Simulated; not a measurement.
# SrO2: a tetragonal deformation path

An exercise on one series of results from a longer session: the logs are not shown, and one member is left open.

Program: an electronic-structure code. Level of theory: DFT PBE, scalar-relativistic, plane waves, PAW. These are calculated values, not measurements.

## Starting point

The structure is tetragonal, space group I4/mmm (No. 139). Conventional cell: a = 3.550 Å, b = 3.550 Å, c = 6.550 Å, α = 90.00°, β = 90.00°, γ = 90.00°. Around Sr (site symmetry 4/mmm) lie 10 O at 2.60 Å. O (site symmetry 4mm) has 1 O at 1.35 Å as nearest neighbours.

As a file:

```xyz
3
Lattice="-1.7750 1.7750 3.2750 1.7750 -1.7750 3.2750 1.7750 1.7750 -3.2750" Properties=species:S:1:pos:R:3 pbc="T T T"
Sr    0.0000    0.0000    0.0000
O     0.0000    0.0000    2.6004
O     0.0000    0.0000    3.9496
```

The cell is taken as given, not relaxed at this level.

Set-up of the first run:

At fixed volume and fractional coordinates, lengths along (0.000, 0.000, 1.000) are scaled against those across it; ρ is that ratio over its starting value.

The input, input.yaml:

```yaml
crystal:
  lattice:
    - [-1.8738092658, 1.8738092658, 2.9387135457]
    - [1.8738092658, -1.8738092658, 2.9387135457]
    - [1.8738092658, 1.8738092658, -2.9387135457]
  atoms:
    - { symbol: Sr, position: [0.0, 0.0, 0.0] }
    - { symbol: O, position: [0.397, 0.397, 0.0] }
    - { symbol: O, position: [0.603, 0.603, 0.0] }
basis:
  ecutwfc: 420
kpoints:
  mp_grid: { grid: [12, 12, 12] }
hamiltonian:
  xc: pbe
scf:
  occupations: { method: gaussian, width: 0.05 }
output:
  forces: true
  stress: true
  eigenvalues: true
```

Run with:

```
dft run input.yaml --threads 1 --pin off --max-ram 1228MiB --backend cpu --events-out ev --progress --plain --runs-dir out
```

Steps of the session up to this table: ρ = 0.850; Point ρ = 1.200; At ρ = 0.920; At ρ = 1.100; Point ρ = 0.960; Point ρ = 1.050; At ρ = 0.800; ρ = 1.300.

One table of the session follows, with a row left open; its other results are not shown here.

It belongs to the step «The scan collected». The scan, with free energies counted from the undisturbed cell:

| ρ | ΔE (meV/atom) | pressure (GPa) | gap on the mesh (eV) |
| --- | --- | --- | --- |
| 0.800 | 789.4 | 34.3 | 0.62 |
| 0.850 | 463.8 | 24.3 | 1.03 |
| 0.920 | 174.6 | 15.5 | 1.60 |
| 0.960 | ? | ? | ? |
| 1.000 | 0.0 | 10.5 | 2.26 |
| 1.050 | -50.9 | 9.2 | 2.65 |
| 1.100 | -68.3 | 9.1 | 3.00 |
| 1.200 | -26.3 | 11.0 | 2.98 |
| 1.300 | 91.0 | 15.0 | 2.19 |

**Question.** Estimate the row for ρ = 0.960.

Worked estimate for «ΔE (meV/atom)». A straight line through the neighbours (0.920, 174.6) and (1.000, 0.0) gives 174.6 + (0.0 − 174.6) × (0.960 − 0.920) / (1.000 − 0.920) = 87.3; a parabola fitted to 4 rows on both sides gives 68.5.

The run gave: ΔE (meV/atom): 70.7; pressure (GPa): 12.5; gap on the mesh (eV): 1.93. In «ΔE (meV/atom)» the line misses by +16.6 and the parabola by -2.2.

Timing: 8 of the runs behind this (PBE single point; inputs of 3 atoms) needed 7 to 7.9 s of wall time each (median 7.2 s), on one thread (processor not recorded). The program was a development build.
